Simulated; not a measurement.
Density of states of CaF₂ (Pnma, a = 6.007 Å, b = 3.647 Å, c = 7.080 Å, α = 90.00°, β = 90.00°, γ = 90.00°), in states per eV and primitive cell, averaged over bins of 0.5 eV. Level of theory: DFT PBE, scalar-relativistic, plane waves, PAW.

Cutoff 420 eV; k points 4×6×4 on the computed 12-atom cell (Γ-centred); Gaussian smearing, width 0.02 eV; no spin polarisation.

The cell is relaxed at this level. The states (both spins) are summed by tetrahedra on a 6×9×6 mesh at the self-consistent density. Energies are bin centres; the table starts no lower than −8 eV and ends at 6 eV, or lower where the solved bands end.

The gap is 7.47 eV at this level, with the zero inside it.

```csv
E − E_F (eV),total,F 2p,Ca 4s,F 2s,Ca 3p
-6.10,11.70,10.92,0.45,0.02,0.06
-5.60,18.62,17.73,0.28,0.03,0.16
-5.10,16.05,15.41,0.17,0.04,0.11
-4.60,19.07,18.50,0.13,0.03,0.07
-4.10,29.55,29.07,0.05,0.01,0.08
-3.60,1.01,1.00,0.00,0.00,0.00
-3.10,0.00,0.00,0.00,0.00,0.00
-2.60,0.00,0.00,0.00,0.00,0.00
-2.10,0.00,0.00,0.00,0.00,0.00
-1.60,0.00,0.00,0.00,0.00,0.00
-1.10,0.00,0.00,0.00,0.00,0.00
-0.60,0.00,0.00,0.00,0.00,0.00
-0.10,0.00,0.00,0.00,0.00,0.00
0.40,0.00,0.00,0.00,0.00,0.00
0.90,0.00,0.00,0.00,0.00,0.00
1.40,0.00,0.00,0.00,0.00,0.00
1.90,0.00,0.00,0.00,0.00,0.00
2.40,0.00,0.00,0.00,0.00,0.00
2.90,0.00,0.00,0.00,0.00,0.00
3.40,0.00,0.00,0.00,0.00,0.00
3.90,0.12,0.00,0.09,0.02,0.00
4.40,1.45,0.03,0.38,0.09,0.00
4.90,12.60,0.24,1.42,0.19,0.01
5.40,11.76,0.27,1.10,0.13,0.01
```

The columns after the total are the main Löwdin projections on the occupied valence shells of the potentials; 1 other is left out. The rest of the total lies in those, in shells that are empty in the free atom, which aren't projected, and between the atoms.

This form isn't the usual stable structure of the compound.

Cost: 1 run of about 2 core-minutes, on Arm Neoverse V1 (shared hosts).